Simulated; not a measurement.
**SiO2: relaxing the atoms**

Aim: for SiO2, 4 runs in a chain (relaxing the atoms).

Computed with an electronic-structure code (DFT LDA, scalar-relativistic, plane waves, PAW, unless a step's input says otherwise).

### 1 Starting point

Symmetry: P3_221, No. 154, trigonal system. The conventional cell has a = 4.898 Å, b = 4.898 Å, c = 5.387 Å, α = 90.00°, β = 90.00°, γ = 120.00°. Around Si (site symmetry 2) lie 4 O at 1.60 to 1.61 Å. O (site symmetry 1) has 2 Si at 1.60 to 1.61 Å as nearest neighbours.

Structure file:

```xyz
9
Lattice="4.8983 0.0000 0.0000 -2.4492 4.2421 0.0000 0.0000 0.0000 5.3870" Properties=species:S:1:pos:R:3 pbc="T T T"
Si    2.3009    0.0000    3.5913
Si   -1.1505    1.9926    1.7957
Si    1.2987    2.2495    0.0000
O     1.3703    1.1351    4.2319
O     3.2302    0.6192    2.4363
O     2.7470    2.4878    0.6406
O     0.2979    1.7543    1.1551
O    -1.0789    3.1070    2.9508
O     0.7810    3.6229    4.7464
```

The structure rests on an entry of the Crystallography Open Database; cell or positions may have been set otherwise for this series.

### 2 Relaxing the atoms: SiO2, no spin

input.yaml

```yaml
crystal:
  lattice:
    - [4.89835, 0.0, 0.0]
    - [-2.449175, 4.2420955, 0.0]
    - [0.0, 0.0, 5.38702]
  atoms:
    - { symbol: Si, position: [0.46973, 0.0, 0.6666666667] }
    - { symbol: Si, position: [0.0, 0.46973, 0.3333333333] }
    - { symbol: Si, position: [0.53027, 0.53027, 0.0] }
    - { symbol: O, position: [0.41354, 0.26758, 0.78558] }
    - { symbol: O, position: [0.73242, 0.14596, 0.4522466667] }
    - { symbol: O, position: [0.85404, 0.58646, 0.1189133333] }
    - { symbol: O, position: [0.26758, 0.41354, 0.21442] }
    - { symbol: O, position: [0.14596, 0.73242, 0.5477533333] }
    - { symbol: O, position: [0.58646, 0.85404, 0.8810866667] }
scf:
  occupations: { method: fixed }
output:
  forces: true
  stress: true
  eigenvalues: true
  write_density: true
  write_potential: true
  elf: true
  volumetric_format: npy
kpoints:
  mp_grid: { grid: [5, 5, 4] }
hamiltonian:
  xc: lda
relax:
  f_tol: 0.002
  max_steps: 80
```

On the command line:

```console
$ dft run input.yaml --threads 4 --pin off --max-ram 16384MiB --backend cpu --events-out ev --progress --plain --runs-dir out
```

Log:

```text
Warning: output.stress: scf.convergence.dr2_threshold = 4e-9 eV (the default of a walk held to its f_tol) is looser than the 9e-10 eV advised for a printed stress (1e-10 eV for each atom of the cell: 9). What an SCF threshold leaves in a stress goes as its square root, and in the free energy as the threshold itself, and one threshold admits the most on a small cell: of the crystals measured, under no hybrid functional and no lock of the moments, on runs that ended without the residual-converged pass, on stresses that held no estimate of that error, the worst erred by over 100 MPa in a component at 1e-7 eV an atom and by under 5 at 1e-10. Every solve of this run answers to scf.convergence.dr2_threshold, and the tensor of one is reported: a single SCF on the reported geometry and on this run's grids (its basis.xc_grid and basis.ecutrho_ratio typed), with scf.convergence.dr2_threshold at 9e-10 eV or tighter, prints it and tightens no other solve. Else set scf.convergence.dr2_threshold to 9e-10 eV or tighter. The threshold is an SCF's pass mark: one that does not reach it within its budget of iterations ends unconverged, or closes short of it on a stop that the run arms, and scf.convergence.dr2_threshold's page says what that costs each kind of run
Warning: RAYON_NUM_THREADS=4 ignored (pool sized by the plan → 4); use --threads N
Engine: dft, x86_64-unknown-linux-gnu
Pseudopotentials: kind: paw
Pseudopotential: Si, paw, valence charge 4, recommended cutoff 420 eV (normal), Si.paw
Pseudopotential: O, paw, valence charge 6, recommended cutoff 420 eV (normal), O.paw
Functional definition: SPW92
  exchange = slater_x
  correlation = pw_c
Crystal: 9 atoms, lattice volume = 111.938 Å³
Basis set: ecut = 420 eV, 2173 PW (Γ)
Bands: 33, of which v1, the nominal top of the filled ones, is band 24 counted from 1 (23 counted from 0)
Symmetry: 6 space group operations
Space group: P3221 (ITA 154), of the structure as read, at distance tolerance 4.8e-5 Å
k-points: 17 of 100 (time reversal used)
Non-local potential: Si, projectors of the file, l = 0: 2, l = 1: 2, l = 2: 2
Non-local potential: O, projectors of the file, l = 0: 2, l = 1: 2, l = 2: 1
PAW form: soft (Blöchl's): semilocal exchange-correlation on the pseudo side does not see the compensation charge
PAW frozen core: Si, regenerated for the run's functional, and the local potential with it (the file was generated under x = pbe(κ = 0.804, μ = 0.2195149727645171), c = pbe(β = 0.06672455060314922))
PAW frozen core: O, regenerated for the run's functional, and the local potential with it (the file was generated under x = pbe(κ = 0.804, μ = 0.2195149727645171), c = pbe(β = 0.06672455060314922))
PAW one-centre angular grid: Si, 110 points (default); XC on 64 Gauss nodes
PAW one-centre angular grid: O, 110 points (default); XC on 64 Gauss nodes
Initial density: superposition of atomic densities (neutral atoms: chi_scale 0, normalization atom), corrected by the library's trained network
Initial wavefunctions: pseudopotential atomic-orbital guess
Functional: x = slater, c = lda
SCF iter   1: F=—  HF=-5168.205562 eV  |F-HF|=—  |Δ(HF+E_count)|=         —  Δρ=1.40e-2  dr2=1.96e-1  ethr=1.77e-3  ⟨swp⟩=5.0  Hψ=2570  notcnv=0  defer=102
preconditioner: auto → Resta (q_TF=auto, 2.369 Å⁻¹)  ε∞=3.1  [insulator: Δε(μ)=5.669 eV  Ē_g=16.691 eV  n_scr=22 (ndim 8)  ℏωp=24.3 eV  f_vac=0.110  ε∞_Penn≈3.1]
SCF iter   2: F=—  HF=-5168.149480 eV  |F-HF|=—  |Δ(HF+E_count)|=   5.61e-2  Δρ=3.69e-3  dr2=5.60e-3  ethr=4.09e-4  ⟨swp⟩=2.0  Hψ=997  notcnv=0  defer=116
SCF iter   3: F=—  HF=-5168.148047 eV  |F-HF|=—  |Δ(HF+E_count)|=   1.43e-3  Δρ=1.73e-3  dr2=2.06e-3  ethr=1.17e-5  ⟨swp⟩=2.1  Hψ=856  notcnv=0  defer=118
SCF iter   4: F=—  HF=-5168.147490 eV  |F-HF|=—  |Δ(HF+E_count)|=   5.57e-4  Δρ=1.54e-4  dr2=3.26e-5  ethr=4.29e-6  ⟨swp⟩=3.0  Hψ=853  notcnv=0  defer=117
SCF iter   5: F=—  HF=-5168.147503 eV  |F-HF|=—  |Δ(HF+E_count)|=   1.39e-5  Δρ=2.59e-5  dr2=6.69e-7  ethr=6.80e-8  ⟨swp⟩=2.5  Hψ=930  notcnv=0  defer=79
SCF iter   6: F=-5168.147504 eV  HF=-5168.147504 eV  |F-HF|=2.73e-8  |Δ(HF+E_count)|=   4.21e-7  Δρ=5.09e-6  dr2=2.30e-8  ethr=2.08e-10  ⟨swp⟩=18.6  Hψ=4925  notcnv=0
SCF 1 converged in 6 iterations: F = -5168.147504 eV  dr2 = 2.30e-8
relax step   1: F+E_penalty+E_count = -5168.14750393 eV  Δ(F+E_penalty+E_count) = +0.000e0 eV  max|allowed force component| = 1.388e-1 eV/Å  Δτ_max = 0.0000 Å  (6 SCF iters, dr2 threshold 1.00e-7 eV, accepted)
Initial density: handed on by an earlier stage of this run
Initial wavefunctions: those handed on with the density
iter 1 solved again at ethr=8.91e-7 eV; its pass at ethr=3.10e-3 eV (dr2=4.28e-4 eV) is discarded
SCF iter   1: F=—  HF=-5168.150657 eV  |F-HF|=—  |Δ(HF+E_count)|=         —  Δρ=7.53e-4  dr2=4.35e-4  ethr=8.91e-7  ⟨swp⟩=3.1  Hψ=1836  notcnv=0  defer=118
preconditioner: auto → Resta (q_TF=auto, 2.369 Å⁻¹)  ε∞=3.1  [insulator: Δε(μ)=5.819 eV  Ē_g=16.792 eV  n_scr=22 (ndim 8)  ℏωp=24.3 eV  f_vac=0.095  ε∞_Penn≈3.1]
SCF iter   2: F=—  HF=-5168.150516 eV  |F-HF|=—  |Δ(HF+E_count)|=   1.40e-4  Δρ=3.58e-4  dr2=1.03e-4  ethr=8.91e-7  ⟨swp⟩=2.1  Hψ=885  notcnv=0  defer=118
SCF iter   3: F=—  HF=-5168.150480 eV  |F-HF|=—  |Δ(HF+E_count)|=   3.63e-5  Δρ=1.11e-4  dr2=9.26e-6  ethr=2.15e-7  ⟨swp⟩=2.2  Hψ=811  notcnv=0  defer=119
SCF iter   4: F=-5168.150478 eV  HF=-5168.150478 eV  |F-HF|=4.51e-8  |Δ(HF+E_count)|=   2.51e-6  Δρ=2.28e-5  dr2=4.17e-7  ethr=2.51e-9  ⟨swp⟩=14.2  Hψ=4939  notcnv=0
SCF 2 converged in 4 iterations: F = -5168.150478 eV  dr2 = 4.17e-7
relax step   2: F+E_penalty+E_count = -5168.15047764 eV  Δ(F+E_penalty+E_count) = -2.974e-3 eV  max|allowed force component| = 1.058e-1 eV/Å  Δτ_max = 0.0042 Å  (4 SCF iters, dr2 threshold 1.20e-6 eV, accepted)
SCF iter   1: F=—  HF=-5168.156468 eV  |F-HF|=—  |Δ(HF+E_count)|=         —  Δρ=3.84e-3  dr2=1.16e-2  ethr=2.39e-4  ⟨swp⟩=3.3  Hψ=1398  notcnv=0  defer=118
preconditioner: auto → Resta (q_TF=auto, 2.369 Å⁻¹)  ε∞=3.1  [insulator: Δε(μ)=5.762 eV  Ē_g=16.696 eV  n_scr=22 (ndim 8)  ℏωp=24.3 eV  f_vac=0.092  ε∞_Penn≈3.1]
SCF iter   2: F=—  HF=-5168.152672 eV  |F-HF|=—  |Δ(HF+E_count)|=   3.80e-3  Δρ=1.76e-3  dr2=2.69e-3  ethr=2.41e-5  ⟨swp⟩=3.0  Hψ=1036  notcnv=0  defer=118
SCF iter   3: F=—  HF=-5168.151667 eV  |F-HF|=—  |Δ(HF+E_count)|=   1.01e-3  Δρ=5.66e-4  dr2=2.39e-4  ethr=5.60e-6  ⟨swp⟩=2.1  Hψ=853  notcnv=0  defer=119
SCF iter   4: F=—  HF=-5168.151600 eV  |F-HF|=—  |Δ(HF+E_count)|=   6.65e-5  Δρ=1.35e-4  dr2=1.36e-5  ethr=4.97e-7  ⟨swp⟩=2.0  Hψ=821  notcnv=0  defer=111
SCF iter   5: F=-5168.151601 eV  HF=-5168.151601 eV  |F-HF|=1.30e-7  |Δ(HF+E_count)|=   5.07e-7  Δρ=1.99e-5  dr2=3.98e-7  ethr=1.46e-9  ⟨swp⟩=16.0  Hψ=5032  notcnv=0
SCF 3 converged in 5 iterations: F = -5168.151601 eV  dr2 = 3.98e-7
relax step   3: F+E_penalty+E_count = -5168.15160099 eV  Δ(F+E_penalty+E_count) = -1.123e-3 eV  max|allowed force component| = 3.205e-1 eV/Å  Δτ_max = 0.0215 Å  (5 SCF iters, dr2 threshold 6.99e-7 eV, accepted)
SCF iter   1: F=—  HF=-5168.157914 eV  |F-HF|=—  |Δ(HF+E_count)|=         —  Δρ=1.45e-3  dr2=1.75e-3  ethr=1.71e-5  ⟨swp⟩=3.1  Hψ=1314  notcnv=0  defer=118
preconditioner: auto → Resta (q_TF=auto, 2.369 Å⁻¹)  ε∞=3.1  [insulator: Δε(μ)=5.783 eV  Ē_g=16.720 eV  n_scr=22 (ndim 8)  ℏωp=24.3 eV  f_vac=0.092  ε∞_Penn≈3.1]
SCF iter   2: F=—  HF=-5168.157254 eV  |F-HF|=—  |Δ(HF+E_count)|=   6.61e-4  Δρ=6.23e-4  dr2=3.49e-4  ethr=3.65e-6  ⟨swp⟩=2.1  Hψ=1005  notcnv=0  defer=119
SCF iter   3: F=—  HF=-5168.157100 eV  |F-HF|=—  |Δ(HF+E_count)|=   1.54e-4  Δρ=9.43e-5  dr2=6.06e-6  ethr=7.27e-7  ⟨swp⟩=2.1  Hψ=829  notcnv=0  defer=119
SCF iter   4: F=-5168.157098 eV  HF=-5168.157099 eV  |F-HF|=2.40e-7  |Δ(HF+E_count)|=   1.33e-6  Δρ=3.21e-5  dr2=8.42e-7  ethr=1.26e-8  ⟨swp⟩=17.1  Hψ=5143  notcnv=0
SCF 4 converged in 4 iterations: F = -5168.157098 eV  dr2 = 8.42e-7
relax step   4: F+E_penalty+E_count = -5168.15709837 eV  Δ(F+E_penalty+E_count) = -5.497e-3 eV  max|allowed force component| = 1.668e-2 eV/Å  Δτ_max = 0.0065 Å  (4 SCF iters, dr2 threshold 5.97e-5 eV, accepted)
iter 1 solved again at ethr=1.75e-9 eV; its pass at ethr=3.10e-3 eV (dr2=8.42e-7 eV) is discarded
SCF iter   1: F=—  HF=-5168.157099 eV  |F-HF|=—  |Δ(HF+E_count)|=         —  Δρ=3.21e-5  dr2=8.42e-7  ethr=1.75e-9  ⟨swp⟩=1.0  Hψ=1530  notcnv=0
preconditioner: auto → Resta (q_TF=auto, 2.369 Å⁻¹)  ε∞=3.1  [insulator: Δε(μ)=5.782 eV  Ē_g=16.718 eV  n_scr=22 (ndim 8)  ℏωp=24.3 eV  f_vac=0.092  ε∞_Penn≈3.1]
SCF iter   2: F=—  HF=-5168.157099 eV  |F-HF|=—  |Δ(HF+E_count)|=   7.28e-8  Δρ=1.44e-5  dr2=2.29e-7  ethr=1.75e-9  ⟨swp⟩=2.5  Hψ=902  notcnv=0
SCF iter   3: F=—  HF=-5168.157099 eV  |F-HF|=—  |Δ(HF+E_count)|=   1.69e-8  Δρ=6.47e-6  dr2=4.90e-8  ethr=4.77e-10  ⟨swp⟩=2.0  Hψ=817  notcnv=0
SCF iter   4: F=-5168.157099 eV  HF=-5168.157099 eV  |F-HF|=6.58e-10  |Δ(HF+E_count)|=   4.36e-9  Δρ=1.09e-6  dr2=1.00e-9  ethr=8.33e-12  ⟨swp⟩=6.0  Hψ=3360  notcnv=0
SCF 5 converged in 4 iterations: F = -5168.157099 eV  dr2 = 1.00e-9
relax step   5: F+E_penalty+E_count = -5168.15709856 eV  Δ(F+E_penalty+E_count) = -1.891e-7 eV  max|allowed force component| = 1.666e-2 eV/Å  Δτ_max = 0.0000 Å  (4 SCF iters, accepted)
SCF iter   1: F=—  HF=-5168.157322 eV  |F-HF|=—  |Δ(HF+E_count)|=         —  Δρ=5.23e-4  dr2=2.29e-4  ethr=1.36e-5  ⟨swp⟩=3.4  Hψ=1321  notcnv=0  defer=118
preconditioner: auto → Resta (q_TF=auto, 2.369 Å⁻¹)  ε∞=3.1  [insulator: Δε(μ)=5.782 eV  Ē_g=16.716 eV  n_scr=22 (ndim 8)  ℏωp=24.3 eV  f_vac=0.092  ε∞_Penn≈3.1]
SCF iter   2: F=—  HF=-5168.157254 eV  |F-HF|=—  |Δ(HF+E_count)|=   6.78e-5  Δρ=2.69e-4  dr2=6.25e-5  ethr=4.77e-7  ⟨swp⟩=1.8  Hψ=1023  notcnv=0  defer=118
SCF iter   3: F=—  HF=-5168.157231 eV  |F-HF|=—  |Δ(HF+E_count)|=   2.32e-5  Δρ=2.53e-5  dr2=5.96e-7  ethr=1.30e-7  ⟨swp⟩=2.0  Hψ=821  notcnv=0  defer=47
SCF iter   4: F=—  HF=-5168.157230 eV  |F-HF|=—  |Δ(HF+E_count)|=   9.93e-7  Δρ=9.49e-6  dr2=8.24e-8  ethr=1.24e-9  ⟨swp⟩=2.1  Hψ=878  notcnv=0  defer=46
SCF iter   5: F=—  HF=-5168.157230 eV  |F-HF|=—  |Δ(HF+E_count)|=   7.31e-9  Δρ=4.92e-6  dr2=2.14e-8  ethr=3.62e-11  ⟨swp⟩=14.5  Hψ=4073  notcnv=0
SCF iter   6: F=-5168.157230 eV  HF=-5168.157230 eV  |F-HF|=1.80e-10  |Δ(HF+E_count)|=   3.15e-9  Δρ=8.82e-7  dr2=9.69e-10  ethr=3.62e-11  ⟨swp⟩=7.5  Hψ=3014  notcnv=0
SCF 6 converged in 6 iterations: F = -5168.157230 eV  dr2 = 9.69e-10
relax step   6: F+E_penalty+E_count = -5168.15723008 eV  Δ(F+E_penalty+E_count) = -1.315e-4 eV  max|allowed force component| = 6.958e-3 eV/Å  Δτ_max = 0.0035 Å  (6 SCF iters, accepted)
SCF iter   1: F=—  HF=-5168.157237 eV  |F-HF|=—  |Δ(HF+E_count)|=         —  Δρ=1.04e-4  dr2=6.82e-6  ethr=1.67e-7  ⟨swp⟩=2.0  Hψ=1276  notcnv=0  defer=118
preconditioner: auto → Resta (q_TF=auto, 2.369 Å⁻¹)  ε∞=3.1  [insulator: Δε(μ)=5.784 eV  Ē_g=16.718 eV  n_scr=22 (ndim 8)  ℏωp=24.3 eV  f_vac=0.092  ε∞_Penn≈3.1]
SCF iter   2: F=—  HF=-5168.157237 eV  |F-HF|=—  |Δ(HF+E_count)|=   2.33e-8  Δρ=5.40e-5  dr2=1.92e-6  ethr=1.42e-8  ⟨swp⟩=1.0  Hψ=697  notcnv=0  defer=46
SCF iter   3: F=—  HF=-5168.157236 eV  |F-HF|=—  |Δ(HF+E_count)|=   5.45e-7  Δρ=1.55e-5  dr2=1.79e-7  ethr=4.01e-9  ⟨swp⟩=2.1  Hψ=817  notcnv=0  defer=46
SCF iter   4: F=—  HF=-5168.157236 eV  |F-HF|=—  |Δ(HF+E_count)|=   4.88e-8  Δρ=3.41e-6  dr2=9.11e-9  ethr=3.72e-10  ⟨swp⟩=2.0  Hψ=834  notcnv=0  defer=46
SCF iter   5: F=-5168.157236 eV  HF=-5168.157236 eV  |F-HF|=1.46e-11  |Δ(HF+E_count)|=   1.55e-9  Δρ=6.93e-7  dr2=4.87e-10  ethr=1.76e-11  ⟨swp⟩=11.1  Hψ=3616  notcnv=0
SCF 7 converged in 5 iterations: F = -5168.157236 eV  dr2 = 4.87e-10
relax step   7: F+E_penalty+E_count = -5168.15723632 eV  Δ(F+E_penalty+E_count) = -6.234e-6 eV  max|allowed force component| = 2.130e-4 eV/Å  Δτ_max = 0.0006 Å  (5 SCF iters, accepted)
SCF converged after 5 iterations
Free energy (F): -5168.157236 eV
Harris-Foulkes:  -5168.157236 eV  (|F-HF|=1.46e-11)
Internal energy: -5168.157236 eV  (E = F + TS)
E sigma→0 (E₀):  -5168.157236 eV
Fermi energy:    2.288604 eV
--- Per-component energies (eV) ---
  E_band       = -214.200497
  E_kinetic    = 1201.902270
  E_local      = -2925.278929  (includes V_loc(G=0)·N_el)
  E_nonlocal   = 376.672800
  E_hartree    = 1038.124085
  E_xc         = -602.630020
  E_vxc        = -705.259060  (∫ρ·V_xc dr)
  E_paw        = -2349.126480  (= ΣΔE_a)
  E_vpaw       = -238.501727  (= ΣTr[D̂ρ^β])
  E_aug_tail   = 0.015970  (compensation charges beyond the density's cutoff)
  E_ewald      = -1908.671452
  E_core_change = 0.834521  (= ΣΔE_core)
  E_smearing   = -0.000000  (= −TS)
  E_closure    = -0.000000  (closes the sum)
  Σ components = -5168.157236   (vs F -5168.157236, Δ=0.00e0)
--- Forces (eV/Å), atoms counted from 1 ---
  atom   1  Si     0.00000122     0.00000000     0.00000000
  atom   2  Si    -0.00000061     0.00000105     0.00000000
  atom   3  Si    -0.00000061    -0.00000105    -0.00000000
  atom   4  O     -0.00015710    -0.00001928    -0.00021301
  atom   5  O      0.00009525    -0.00012641    -0.00021301
  atom   6  O      0.00006185     0.00014569    -0.00021301
  atom   7  O      0.00006185    -0.00014569     0.00021301
  atom   8  O     -0.00015710     0.00001928     0.00021301
  atom   9  O      0.00009525     0.00012641     0.00021301
  max |Σ_I F_I| component: 4.86e-17 eV/Å
--- Stress (GPa, compression-positive) ---
       -0.587576      -0.000000      -0.000000
        0.000000      -0.587576       0.000000
       -0.000000       0.000000      -0.508167
  P = ⅓ Tr σ = -0.5611 GPa (-5.611 kbar)
--- Band table (eV; the first three rows and the last of 17) ---
  k-point 0: bands = ["-16.9015", "-15.3071", "-15.3071", "-14.6255", "-14.6039", "-14.6039", "-5.9274", "-5.9274", "-3.1562", "-3.1136", "-2.9446", "-2.9446", "-0.7076", "-0.7076", "-0.4313", "-0.1760", "0.8181", "0.8181", "0.8587", "1.2668", "1.2668", "1.5360", "1.9882", "1.9882", "8.0720", "11.3322", "11.3322", "11.8784", "11.8784", "13.0810", "13.7379", "14.2979", "14.5968"]
  k-point 1: bands = ["-16.7745", "-15.8882", "-14.8329", "-14.6255", "-14.6183", "-14.5861", "-6.7252", "-4.8976", "-3.3822", "-3.2322", "-3.1823", "-2.5653", "-0.7854", "-0.4547", "-0.3485", "0.0220", "0.5304", "0.6872", "0.8002", "0.8049", "1.1794", "1.7000", "2.0879", "2.1954", "8.6780", "11.1938", "11.2697", "11.3176", "12.3160", "12.8431", "13.3427", "14.1403", "14.2265"]
  k-point 2: bands = ["-16.4149", "-16.4149", "-14.6449", "-14.6244", "-14.6244", "-14.5778", "-7.0280", "-3.9597", "-3.9597", "-3.3153", "-3.3153", "-2.3584", "-0.4599", "-0.4599", "-0.3814", "0.2491", "0.2491", "0.4818", "0.4818", "0.7875", "1.0424", "2.0512", "2.0512", "2.2216", "10.0325", "10.0325", "11.0434", "11.7870", "11.7870", "12.7169", "13.6890", "13.6890", "13.7800"]
  k-point 16: bands = ["-16.2902", "-15.7802", "-15.4800", "-14.7314", "-14.6580", "-14.6532", "-5.7060", "-5.0853", "-4.1999", "-2.9311", "-2.7873", "-2.6761", "-1.0279", "-0.7729", "-0.3522", "0.2168", "0.2927", "0.5203", "1.2128", "1.2632", "1.4042", "1.4729", "1.6672", "1.9208", "11.1291", "11.6771", "11.7880", "11.9076", "12.1475", "12.5782", "12.7105", "13.2027", "13.5751"]
--- Relaxed structure (7 steps of the walk, 7 accepted, 0 SCFs on fresh bases) ---
  F+E_penalty+E_count = -5168.15723632 eV   max|allowed force component| = 2.130e-4 eV/Å
  atoms:
    - { symbol: Si, position: [0.467593079590284, -9.087350912028981e-20, 0.6666666666666667] }
    - { symbol: Si, position: [-2.7755575615628914e-17, 0.46759307959028396, 0.33333333333333337] }
    - { symbol: Si, position: [0.5324069204097162, 0.5324069204097162, 2.673398114638983e-21] }
    - { symbol: O, position: [0.412548473277649, 0.2713478312718247, 0.782547427501341] }
    - { symbol: O, position: [0.7286521687281753, 0.14120064200582422, 0.44921409416800784] }
    - { symbol: O, position: [0.858799357994176, 0.5874515267223511, 0.11588076083467437] }
    - { symbol: O, position: [0.27134783127182466, 0.41254847327764893, 0.21745257249865899] }
    - { symbol: O, position: [0.14120064200582422, 0.7286521687281753, 0.5507859058319923] }
    - { symbol: O, position: [0.587451526722351, 0.8587993579941758, 0.8841192391653256] }
```

It took 6.2 s on 4 threads of Intel Xeon 6975P-C (Granite Rapids), shared host; peak memory 0.45 GiB.

Relaxation path:

| step | E - E(step 1) (eV/cell) | largest force component (eV/Å) |
| --- | --- | --- |
| 1 | 0.0000 | 0.1388 |
| 2 | -0.0030 | 0.1058 |
| 3 | -0.0041 | 0.3205 |
| 4 | -0.0096 | 0.0167 |
| 5 | -0.0096 | 0.0167 |
| 6 | -0.0097 | 0.0070 |
| 7 | -0.0097 | 0.0002 |

Step 1 is the start.

Density in a lattice plane of the grid's cell (edges 4.90 and 5.39 Å, at 0.141 of the third edge), which holds O.

Values in e/Å³, 12 rows by 10 columns:
```
0.02 0.03 0.14 0.39 0.43 0.20 0.11 0.12 0.09 0.03
0.02 0.06 0.33 1.42 1.63 0.57 0.21 0.15 0.09 0.03
0.02 0.06 0.36 1.71 2.15 0.82 0.26 0.16 0.08 0.03
0.02 0.04 0.17 0.59 0.87 0.47 0.30 0.30 0.16 0.05
0.03 0.02 0.05 0.15 0.25 0.31 0.74 1.30 0.79 0.19
0.06 0.02 0.02 0.05 0.09 0.30 1.52 5.30 3.70 0.53
0.08 0.03 0.03 0.03 0.05 0.21 1.47 6.25 4.35 0.62
0.08 0.07 0.06 0.03 0.03 0.09 0.47 1.48 1.10 0.28
0.08 0.12 0.11 0.05 0.02 0.03 0.10 0.21 0.19 0.09
0.06 0.11 0.10 0.05 0.02 0.02 0.03 0.05 0.04 0.04
0.03 0.06 0.06 0.04 0.03 0.02 0.03 0.03 0.03 0.02
0.02 0.03 0.05 0.09 0.09 0.06 0.05 0.06 0.05 0.03
```
Columns run along the first of these edges and rows up along the second, over one cell in 10 and 12 even steps from the bottom left corner. Atoms in the plane (fractional): O at (0.73, 0.45).

ELF in the same plane.

Ten even steps from '0' (0.01) to '9' (0.84):
```
0000135665310012332100
0002578887631112343210
0014789999863112333200
0025899999975222221100
0025899999985211110000
0013689999963112211000
0001356787632246554210
0000123444223689987642
1000000111236999999874
1000000001258997679985
1000000000258995358985
0000000000258998679973
0011210000136899999851
0124431000014689987520
1245543100001345654200
1356543100000011111000
1345432000000000000000
1222210000000000000000
0000000000000000000000
0000001222100001111000
```
Columns run along the first of these edges and rows up along the second, over one cell in 22 and 20 even steps from the bottom left corner. Atoms in the plane (fractional): O at (0.73, 0.45).

Both are smooth fields of the valence electrons: close to the nuclei they are not physical.

Maxima of ELF outside the ion cores: 0.86 beside O, off the lines to its neighbours, 0.6 Å from O; 0.86 on the O–Si line, 0.7 Å from O.

(Continued in part 2 of 2.)
